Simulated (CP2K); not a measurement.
# AgI (Fm-3m) in CP2K: a series of runs

One crystal, AgI, is run at these levels: LDA; tasks: single point, equation of state.

All numbers are computed with CP2K 2026.2; they aren't measurements. Logs are shortened: lines on timing, memory, paths and dates and some standing lists are left out, and cuts for length are marked.

**1. The structure**

Symmetry: Fm-3m, No. 225, cubic system. Conventional cell: a = 6.169 Å, b = 6.169 Å, c = 6.169 Å, α = 90.00°, β = 90.00°, γ = 90.00°. I (site symmetry m-3m) has 6 Ag at 3.08 Å as nearest neighbours. Around Ag (site symmetry m-3m) lie 6 I at 3.08 Å.

Measurements of this composition are mostly on another form, of space group No. 229.

**2. Single point, LDA, 29.35 Å³/atom**

agi_eos.inp reads:

```
&GLOBAL
  PROJECT agi_eos
  RUN_TYPE ENERGY_FORCE
  PRINT_LEVEL LOW
&END GLOBAL
&FORCE_EVAL
  METHOD QS
  STRESS_TENSOR ANALYTICAL
  &DFT
    BASIS_SET_FILE_NAME BASIS_MOLOPT_UZH
    POTENTIAL_FILE_NAME GTH_POTENTIALS
    &MGRID
      CUTOFF 450
      REL_CUTOFF 60
      NGRIDS 4
    &END MGRID
    &QS
      METHOD GPW
      EPS_DEFAULT 1.0E-10
    &END QS
    &KPOINTS
      SCHEME MONKHORST-PACK 8 8 8
      GAMMA_CENTERED T
      SYMMETRY T
      SYMMETRY_BACKEND SPGLIB
    &END KPOINTS
    &SCF
      SCF_GUESS ATOMIC
      EPS_SCF 1.0E-6
      MAX_SCF 100
      ADDED_MOS 13
      CHOLESKY OFF
      EPS_EIGVAL 1.0E-7
      &DIAGONALIZATION ON
        ALGORITHM STANDARD
      &END DIAGONALIZATION
      &MIXING ON
        METHOD BROYDEN_MIXING
        ALPHA 0.4
        BETA 1.5
        NBUFFER 8
      &END MIXING
      &SMEAR ON
        METHOD FERMI_DIRAC
        ELECTRONIC_TEMPERATURE [K] 1160.452
      &END SMEAR
    &END SCF
    &XC
      &XC_FUNCTIONAL
        &LDA_X
        &END LDA_X
        &LDA_C_PW
        &END LDA_C_PW
      &END XC_FUNCTIONAL
    &END XC
    &PRINT
      &KPOINTS ON
      &END KPOINTS
      &MULLIKEN ON
      &END MULLIKEN
      &MO ON
        ENERGIES T
        OCCUPATION_NUMBERS T
        &EACH
          QS_SCF 0
        &END EACH
        ADD_LAST NUMERIC
      &END MO
    &END PRINT
  &END DFT
  &SUBSYS
    &CELL
      ABC 4.3621417331 4.3621417331 4.3621417331
      ALPHA_BETA_GAMMA 60.0000000000 59.9999999994 59.9999999996
      PERIODIC XYZ
    &END CELL
    &COORD
      SCALED
      I   0.5000000000 0.5000000000 0.5000000000
      Ag  0.0000000000 0.0000000000 0.0000000000
    &END COORD
    &KIND I
      BASIS_SET TZVP-MOLOPT-PBE-GTH-q7
      POTENTIAL GTH-PADE-q7
    &END KIND
    &KIND Ag
      BASIS_SET TZVP-MOLOPT-PBE-GTH-q11
      POTENTIAL GTH-PADE-q11
    &END KIND
    &PRINT
      &ATOMIC_COORDINATES ON
      &END ATOMIC_COORDINATES
      &CELL ON
      &END CELL
      &SYMMETRY ON
      &END SYMMETRY
    &END PRINT
  &END SUBSYS
  &PRINT
    &FORCES ON
    &END FORCES
    &STRESS_TENSOR ON
    &END STRESS_TENSOR
  &END PRINT
&END FORCE_EVAL
```

Potentials or basis: GTH_POTENTIALS I GTH-PADE-q7, Ag GTH-PADE-q11; TZVP-MOLOPT-PBE-GTH basis.

Launch:

```console
$ OMP_NUM_THREADS=1 cp2k.psmp -i agi_eos.inp -o agi_eos.out
```

agi_eos.out:

```text

 CP2K| version string:                                       CP2K version 2026.2
 CP2K| Input file name                                               agi_eos.inp

 GLOBAL| Force Environment number                                              1
 GLOBAL| Basis set file name                                    BASIS_MOLOPT_UZH
 GLOBAL| Potential file name                                      GTH_POTENTIALS
 GLOBAL| MM Potential file name                                     MM_POTENTIAL
 GLOBAL| Coordinate file name                                      __STD_INPUT__
 GLOBAL| Method name                                                        CP2K
 GLOBAL| Project name                                                    agi_eos
 GLOBAL| Run type                                                   ENERGY_FORCE
 GLOBAL| FFT library                                                       FFTW3
[... 5 lines left out ...]
 GLOBAL| Global print level                                                  LOW
 GLOBAL| Total number of message passing processes                             1
 GLOBAL| Number of threads for this process                                    1
 GLOBAL| CPU model name                                            AMD EPYC 7571

 CELL| Volume [angstrom^3]:                                            58.692731
 CELL| Vector a [angstrom]:       4.362     0.000     0.000   |a| =     4.362142
 CELL| Vector b [angstrom]:       2.181     3.778     0.000   |b| =     4.362142
 CELL| Vector c [angstrom]:       2.181     1.259     3.562   |c| =     4.362142
 CELL| Angle (b,c), alpha [degree]:                                    60.000000
 CELL| Angle (a,c), beta  [degree]:                                    60.000000
 CELL| Angle (a,b), gamma [degree]:                                    60.000000
 CELL| Numerically orthorhombic:                                              NO
 CELL| Periodicity                                                           XYZ

 CELL_REF| Volume [angstrom^3]:                                        58.692731
 CELL_REF| Vector a [angstrom     4.362     0.000     0.000   |a| =     4.362142
 CELL_REF| Vector b [angstrom     2.181     3.778     0.000   |b| =     4.362142
 CELL_REF| Vector c [angstrom     2.181     1.259     3.562   |c| =     4.362142
 CELL_REF| Angle (b,c), alpha [degree]:                                60.000000
 CELL_REF| Angle (a,c), beta  [degree]:                                60.000000
 CELL_REF| Angle (a,b), gamma [degree]:                                60.000000
 CELL_REF| Numerically orthorhombic:                                          NO
 CELL_REF| Periodicity                                                       XYZ
[... 9 lines left out ...]
 TOTAL NUMBERS AND MAXIMUM NUMBERS

  Total number of            - Atomic kinds:                                   2
                             - Atoms:                                          2
                             - Shell sets:                                     2
                             - Shells:                                        17
                             - Primitive Cartesian functions:                  9
                             - Cartesian basis functions:                     58
                             - Spherical basis functions:                     51

  Maximum angular momentum of- Orbital basis functions:                        3
                             - Local part of the GTH pseudopotential:          0
                             - Non-local part of the GTH pseudopotential:      4

 MODULE QUICKSTEP: ATOMIC COORDINATES IN ANGSTROM

   Atom Kind Element         X             Y             Z       Z(eff)     Mass
      1    1 I    53      4.362142      2.518484      1.780837   7.0000 126.9045
      2    2 Ag   47      0.000000      0.000000      0.000000  11.0000 107.8682

 Crystal Symmetry Information
       International Symbol:                                               Fm-3m
       Point Group Symbol:                                                  m-3m
       Schoenflies Symbol:                                                  Oh^5
       Number of Symmetry Operations:                                         48

 SCF PARAMETERS         Density guess:                                    ATOMIC
                        --------------------------------------------------------
                        max_scf:                                             100
                        max_scf_history:                                       0
                        max_diis:                                              4
[... 5 lines left out ...]
                        --------------------------------------------------------
                        level_shift [a.u.]:                             0.000000
                        added MOs                                        13    0
[... 31 lines left out ...]
 BRILLOUIN|    28           0.00781        0.00000        0.00000        0.50000
 BRILLOUIN|    29           0.00586        0.00000        0.50000        0.50000
 *******************************************************************************

 Extrapolation method: initial_guess

 Number of electrons:                                                         18
 Number of occupied orbitals:                                                  9
 Number of molecular orbitals:                                                22

 Number of orbital functions:                                                 51
 Number of independent orbital functions:                                     51

 SCF WAVEFUNCTION OPTIMIZATION

  Step     Update method      Time    Convergence         Total energy    Change
  ------------------------------------------------------------------------------
     1 NoMix/Diag. 0.40E+00    6.6     0.51847981       -48.5472295027 -4.85E+01
     2 Broy./Diag. 0.40E+00    6.7     0.03466382       -49.2017216422 -6.54E-01
     3 Broy./Diag. 0.40E+00    6.6     0.04492338       -48.7949790085  4.07E-01
     4 Broy./Diag. 0.40E+00    6.6     0.01330418       -48.5238021173  2.71E-01
     5 Broy./Diag. 0.40E+00    6.5     0.00442100       -48.5089141621  1.49E-02
     6 Broy./Diag. 0.40E+00    7.0     0.00053704       -48.5344799696 -2.56E-02
     7 Broy./Diag. 0.40E+00    6.9     0.00099436       -48.5299906100  4.49E-03
     8 Broy./Diag. 0.40E+00    6.7     0.00021204       -48.5238858123  6.10E-03
     9 Broy./Diag. 0.40E+00    6.8     0.00010649       -48.5239232284 -3.74E-05
    10 Broy./Diag. 0.40E+00    6.7     0.00003462       -48.5242511005 -3.28E-04
    11 Broy./Diag. 0.40E+00    6.6     0.00000667       -48.5239496785  3.01E-04
    12 Broy./Diag. 0.40E+00    6.7     0.00000254       -48.5239126448  3.70E-05
    13 Broy./Diag. 0.40E+00    6.6     0.00000021       -48.5239092169  3.43E-06

  *** SCF run converged in    13 steps ***

  Electronic density on regular grids:        -17.9999999988        0.0000000012
  Core density on regular grids:               17.9999999969       -0.0000000031
  Total charge density on r-space grids:       -0.0000000020
  Total charge density g-space grids:          -0.0000000020

  Overlap energy of the core charge distribution:               0.00000000002374
  Self energy of the core charge distribution:                -84.56657463923058
  Core Hamiltonian energy:                                     25.10534284762359
  Hartree energy:                                              18.86987434235672
  Exchange-correlation energy:                                 -7.93245777794305
  Electronic entropic energy:                                  -0.00009398937269
  Fermi energy:                                                 0.14152542031319

  Total energy:                                               -48.52390921685259
  Total energy (extrapolated to T->0):                        -48.52386222216624

 MO| EIGENVALUES AND OCCUPATION NUMBERS FOR K POINT 1
 MO|
 MO|  Index      Eigenvalue [a.u.]        Eigenvalue [eV]             Occupation
 MO|      1              -0.327388              -8.908669               2.000000
 MO|      2              -0.042812              -1.164961               2.000000
 MO|      3              -0.015315              -0.416752               2.000000
 MO|      4              -0.015315              -0.416751               2.000000
 MO|      5               0.021538               0.586079               2.000000
 MO|      6               0.021538               0.586079               2.000000
[... 378 lines left out ...]
 MO|     21               0.910587              24.778326               0.000000
 MO|     22               0.958948              26.094293               0.000000
 MO| Sum:                                                              17.999807
 MO| E(Fermi):            0.141525 a.u.          3.851103 eV

 [... the levels of further k-points ...]

 !-----------------------------------------------------------------------------!
                     Mulliken Population Analysis

 #  Atom  Element  Kind  Atomic population                           Net charge
       1     I        1          7.235370                             -0.235370
       2     Ag       2         10.764630                              0.235370
 # Total charge                             18.000000                  0.000000

 !-----------------------------------------------------------------------------!

 ENERGY| Total FORCE_EVAL ( QS ) energy [hartree]            -48.523905928887501

 FORCES| Atomic forces [hartree/bohr]
 FORCES|   Atom     x               y               z               |f|
 FORCES|      1  3.09657733E-14 -1.91831875E-14 -1.38074396E-13   1.42798504E-13
 FORCES|      2 -4.66375986E-15 -1.69670081E-15 -4.83836238E-15   6.93103168E-15
 FORCES| Sum     2.63020134E-14 -2.08798883E-14 -1.42912759E-13
 FORCES| Total atomic force                                       1.46805389E-13

 STRESS| Analytical stress tensor [bar]
 STRESS|                        x                   y                   z
 STRESS|      x       -4.98457887139E+04   4.26155365278E-03  -5.24190378086E-03
 STRESS|      y        4.26155365278E-03  -4.98457819523E+04   1.08214415802E-01
 STRESS|      z       -5.24190378086E-03   1.08214415802E-01  -4.98457943309E+04
 STRESS| 1/3 Trace                                            -4.98457883324E+04
 STRESS| Determinant                                          -1.23846976011E+14

 STRESS| Eigenvectors and eigenvalues of the analytical stress tensor [bar]
 STRESS|                        1                   2                   3
 STRESS| Eigenvalues  -4.98458969522E+04  -4.98457882969E+04  -4.98456797480E+04
 STRESS|      x           0.062122891756      0.998057887150     -0.004604369407
 STRESS|      y          -0.685191281827      0.046002363161      0.726908996981
 STRESS|      z           0.725709069551     -0.042002815160      0.686718362861
```

It took 1.8 min on 1 thread of AMD EPYC, shared host; peak memory 0.38 GiB.

What came out:

- Free energy: -1320.4026 eV
- Pressure: -5.0 GPa
- Band gap on the k mesh: 0.49 eV, indirect (least direct gap 2.06 eV)
- Mulliken charges: I -0.24; Ag +0.24 e

Caveat: Mulliken charges move with the basis; spin-orbit coupling is left out, which moves the levels of the heavy elements; the basis of atomic orbitals isn't converged, which shifts pressures, moduli and gaps.

**3. Single point, LDA, 28.76 Å³/atom (volume scaled by 0.98)**

Edit agi_eos.inp of step 2 so:

```diff
@@ -11,2 +11,3 @@
     POTENTIAL_FILE_NAME GTH_POTENTIALS
+    WFN_RESTART_FILE_NAME previous-RESTART.kp
     &MGRID
@@ -27,3 +28,3 @@
     &SCF
-      SCF_GUESS ATOMIC
+      SCF_GUESS RESTART
       EPS_SCF 1.0E-6
@@ -72,4 +73,4 @@
     &CELL
-      ABC 4.3621417331 4.3621417331 4.3621417331
-      ALPHA_BETA_GAMMA 60.0000000000 59.9999999994 59.9999999996
+      ABC 4.3328647320 4.3328647320 4.3328647320
+      ALPHA_BETA_GAMMA 60.0000000000 60.0000000000 60.0000000002
       PERIODIC XYZ
```

Potentials or basis: GTH_POTENTIALS I GTH-PADE-q7, Ag GTH-PADE-q11; TZVP-MOLOPT-PBE-GTH basis.

Launch:

```console
$ OMP_NUM_THREADS=1 cp2k.psmp -i agi_eos.inp -o agi_eos.out
```

Wall time 2.2 min (1 thread of AMD EPYC, shared host); peak memory 0.38 GiB.

It converged, with:

* Free energy: -1320.4371 eV
* Pressure: -4.4 GPa
* Band gap on the k mesh: 0.44 eV, indirect (least direct gap 2.13 eV)
* Mulliken charges: I -0.22; Ag +0.22 e

Caveat: Mulliken charges move with the basis; spin-orbit coupling is left out, which moves the levels of the heavy elements; the basis of atomic orbitals isn't converged, which shifts pressures, moduli and gaps.

**4. Single point, LDA, 29.93 Å³/atom (volume scaled by 1.02)**

Edit agi_eos.inp of step 3 so:

```diff
@@ -73,4 +73,4 @@
     &CELL
-      ABC 4.3328647320 4.3328647320 4.3328647320
-      ALPHA_BETA_GAMMA 60.0000000000 60.0000000000 60.0000000002
+      ABC 4.3910309309 4.3910309310 4.3910309309
+      ALPHA_BETA_GAMMA 59.9999999994 59.9999999993 59.9999999997
       PERIODIC XYZ
```

Launch:

```console
$ OMP_NUM_THREADS=1 cp2k.psmp -i agi_eos.inp -o agi_eos.out
```

It took 2 min on 1 thread of AMD EPYC, shared host; peak memory 0.38 GiB.

It converged, with:

* Free energy: -1320.3643 eV
* Pressure: -5.5 GPa
* Band gap on the k mesh: 0.54 eV, indirect (least direct gap 1.99 eV)
* Mulliken charges: I -0.25; Ag +0.25 e

Caveat: Mulliken charges move with the basis; spin-orbit coupling is left out, which moves the levels of the heavy elements; the basis of atomic orbitals isn't converged, which shifts pressures, moduli and gaps.

**5. Single point, LDA, 28.17 Å³/atom (volume scaled by 0.96)**

Edit agi_eos.inp of step 4 so:

```diff
@@ -73,4 +73,4 @@
     &CELL
-      ABC 4.3910309309 4.3910309310 4.3910309309
-      ALPHA_BETA_GAMMA 59.9999999994 59.9999999993 59.9999999997
+      ABC 4.3031866448 4.3031866449 4.3031866449
+      ALPHA_BETA_GAMMA 59.9999999993 59.9999999991 59.9999999994
       PERIODIC XYZ
```

Launch:

```console
$ OMP_NUM_THREADS=1 cp2k.psmp -i agi_eos.inp -o agi_eos.out
```

Run time: 2 min. Hardware: 1 thread of AMD EPYC, shared host; peak memory 0.38 GiB.

It converged, with:

```
Free energy            : -1320.4670 eV
Pressure               : -3.7 GPa
Band gap on the k mesh : 0.39 eV, indirect (least direct gap 2.21 eV)
Mulliken charges       : I -0.21; Ag +0.21 e
```

Caveat: Mulliken charges move with the basis; spin-orbit coupling is left out, which moves the levels of the heavy elements; the basis of atomic orbitals isn't converged, which shifts pressures, moduli and gaps.

**6. Single point, LDA, 30.52 Å³/atom (volume scaled by 1.04)**

Edit agi_eos.inp of step 5 so:

```diff
@@ -73,4 +73,4 @@
     &CELL
-      ABC 4.3031866448 4.3031866449 4.3031866449
-      ALPHA_BETA_GAMMA 59.9999999993 59.9999999991 59.9999999994
+      ABC 4.4195449177 4.4195449177 4.4195449177
+      ALPHA_BETA_GAMMA 60.0000000000 59.9999999989 59.9999999995
       PERIODIC XYZ
```

Potentials or basis: GTH_POTENTIALS I GTH-PADE-q7, Ag GTH-PADE-q11; TZVP-MOLOPT-PBE-GTH basis.

Launch:

```console
$ OMP_NUM_THREADS=1 cp2k.psmp -i agi_eos.inp -o agi_eos.out
```

Wall time 96 s (1 thread of AMD EPYC, shared host); peak memory 0.38 GiB.

The run converged. Its results:

```
Free energy            : -1320.3226 eV
Pressure               : -5.9 GPa
Band gap on the k mesh : 0.58 eV, indirect (least direct gap 1.92 eV)
Mulliken charges       : I -0.26; Ag +0.26 e
```

Caveat: Mulliken charges move with the basis; spin-orbit coupling is left out, which moves the levels of the heavy elements; the basis of atomic orbitals isn't converged, which shifts pressures, moduli and gaps.

**7. Single point, LDA, 27.59 Å³/atom (volume scaled by 0.94)**

Edit agi_eos.inp of step 6 so:

```diff
@@ -73,4 +73,4 @@
     &CELL
-      ABC 4.4195449177 4.4195449177 4.4195449177
-      ALPHA_BETA_GAMMA 60.0000000000 59.9999999989 59.9999999995
+      ABC 4.2730934460 4.2730934460 4.2730934459
+      ALPHA_BETA_GAMMA 60.0000000004 59.9999999996 60.0000000001
       PERIODIC XYZ
```

Launch:

```console
$ OMP_NUM_THREADS=1 cp2k.psmp -i agi_eos.inp -o agi_eos.out
```

It took 1.8 min on 1 thread of AMD EPYC, shared host; peak memory 0.38 GiB.

The run converged. Its results:

```
Free energy            : -1320.4917 eV
Pressure               : -3.0 GPa
Band gap on the k mesh : 0.33 eV, indirect (least direct gap 2.30 eV)
Mulliken charges       : I -0.19; Ag +0.19 e
```

Caveat: Mulliken charges move with the basis; spin-orbit coupling is left out, which moves the levels of the heavy elements; the basis of atomic orbitals isn't converged, which shifts pressures, moduli and gaps.

**8. Single point, LDA, 31.11 Å³/atom (volume scaled by 1.06)**

Edit agi_eos.inp of step 7 so:

```diff
@@ -73,4 +73,4 @@
     &CELL
-      ABC 4.2730934460 4.2730934460 4.2730934459
-      ALPHA_BETA_GAMMA 60.0000000004 59.9999999996 60.0000000001
+      ABC 4.4476956443 4.4476956444 4.4476956443
+      ALPHA_BETA_GAMMA 60.0000000004 59.9999999995 59.9999999997
       PERIODIC XYZ
```

Launch:

```console
$ OMP_NUM_THREADS=1 cp2k.psmp -i agi_eos.inp -o agi_eos.out
```

Wall time 1.9 min (1 thread of AMD EPYC, shared host); peak memory 0.38 GiB.

The run converged. Its results:

| Item | Value |
| --- | --- |
| Free energy | -1320.2781 eV |
| Pressure | -6.2 GPa |
| Band gap on the k mesh | 0.62 eV, indirect (least direct gap 1.86 eV) |
| Mulliken charges | I -0.27; Ag +0.27 e |

Caveat: Mulliken charges move with the basis; spin-orbit coupling is left out, which moves the levels of the heavy elements; the basis of atomic orbitals isn't converged, which shifts pressures, moduli and gaps.

**9. Equation of state, LDA**

Potentials or basis: GTH_POTENTIALS I GTH-PADE-q7, Ag GTH-PADE-q11; TZVP-MOLOPT-PBE-GTH basis.

This step only gathers the single runs of the series.

What came out:

| Property | Result |
| --- | --- |
| Equilibrium volume | 25.92 Å³/atom (rough: see the caveat) |
| Bulk modulus | 56 GPa (rough) |

Energy against volume, from the lowest point:
| volume (Å³/atom) | energy (meV/atom) |
| --- | --- |
| 27.586 | 0.00 |
| 28.173 | 12.32 |
| 28.759 | 27.29 |
| 29.346 | 44.52 |
| 29.933 | 63.70 |
| 30.520 | 84.54 |
| 31.107 | 106.78 |

Caveat: the minimum lies near or beyond the end of the volumes run; the basis of atomic orbitals isn't converged, which shifts pressures, moduli and gaps.

**10. The reference run**

An earlier run on the cell as given: functional PBEsol; potentials or basis POTENTIAL_UZH I GTH-PBE-q7, Ag GTH-PBE-q11; TZVP-MOLOPT-PBE-GTH basis; density cutoff 6123 eV; k mesh 8 × 8 × 8; occupations fermi-dirac, width 0.05 eV; no spin polarisation.

* Pressure: -2.6 GPa
* Band gap on the k mesh: 0.55 eV, indirect (least direct gap 2.11 eV)
* Mulliken charges: I -0.31; Ag +0.31 e
* Hirshfeld charges: I -0.10; Ag +0.10 e
